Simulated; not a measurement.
Input and command of a plane-wave DFT calculation:

```yaml
crystal:
  lattice:
    - [4.3851980078, 0.0, 0.0]
    - [-2.1925990039, 3.7976928754, 0.0]
    - [0.0, 0.0, 4.719505]
  atoms:
    - { symbol: Ca, position: [0.3333333333, 0.6666666667, 0.0] }
    - { symbol: Ga, position: [0.0, 0.0, 0.6164] }
    - { symbol: Sn, position: [0.6666666667, 0.3333333333, 0.4465] }
    - { symbol: H, position: [0.0, 0.0, 0.964] }
basis:
  ecutwfc: 420
kpoints:
  mp_grid: { grid: [12, 12, 8] }
hamiltonian:
  xc: pbesol
scf:
  occupations: { method: gaussian, width: 0.03 }
output:
  forces: true
  stress: true
  eigenvalues: true
```

```bash
dft run input.yaml --threads 1 --pin off --max-ram 2560MiB --backend cpu --events-out ev --progress --plain --runs-dir out
```

Processor: Arm Neoverse V2, 1 thread, on a host shared with other jobs.

Problem. How long does it run, and how much memory does it take?

Solution. About 25 s on 1 thread of Arm Neoverse V2, with other jobs on the host, peak memory 0.46 GiB. It solves 23 bands at 131 k points (the mesh reduced by symmetry) with about 1545 plane waves, in 7 SCF iterations.
